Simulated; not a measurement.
Write the native input for the program that does the following.

```yaml
Task: single point
Functional: PBE
Potentials_or_basis: built-in PAW
Cutoff: "420 eV (not typed: the program's choice for these potentials)"
k_mesh: 10 × 10 × 7
Occupations: fermi-dirac, width 0.05 eV
Spin: no spin polarisation
```

TaRu:

```
Ta Ru
1.0
     1.65412   -2.34161    0.00000
     1.65412    2.34161    0.00000
     0.00000    0.00000    4.16242
Ta Ru
1 1
Cartesian
  1.6834 0.0026 2.0644
  -0.0193 -0.0762 -0.0576
```

The cell comes from a database or a generator and needn't be the stable form of this composition.

The cell isn't the ideal one: atoms moved at random, drawn with an rms of 0.05 Å.

These files were run (other wordings do the same):

input.yaml

```yaml
crystal:
  lattice:
    - [1.654122, -2.341613, 0.0]
    - [1.654122, 2.341613, 0.0]
    - [0.0, 0.0, 4.162423]
  atoms:
    - { symbol: Ta, position: [0.508285, 0.509398, 0.495954] }
    - { symbol: Ru, position: [0.010428, -0.022121, -0.013838] }
hamiltonian:
  xc: pbe
  pseudopotentials: { kind: paw }
kpoints:
  mp_grid: { grid: [10, 10, 7] }
scf:
  occupations: { method: fermi_dirac, width: 0.05 }
output:
  forces: true
  stress: true
  eigenvalues: true
```

Potentials or basis: built-in PAW.

Run with:

```console
$ dft run input.yaml --threads 2 --pin off --max-ram 5120MiB --backend cpu --events-out ev --progress --plain --runs-dir out
```

Results of the run:

```
Pressure               : -0.2 GPa
Largest force          : 0.540 eV/Å
Band gap on the k mesh : none (metal or under the smearing width)
```

Run time: 9 s on 2 threads of Arm Neoverse V1, on a shared host, peak memory 0.49 GiB.
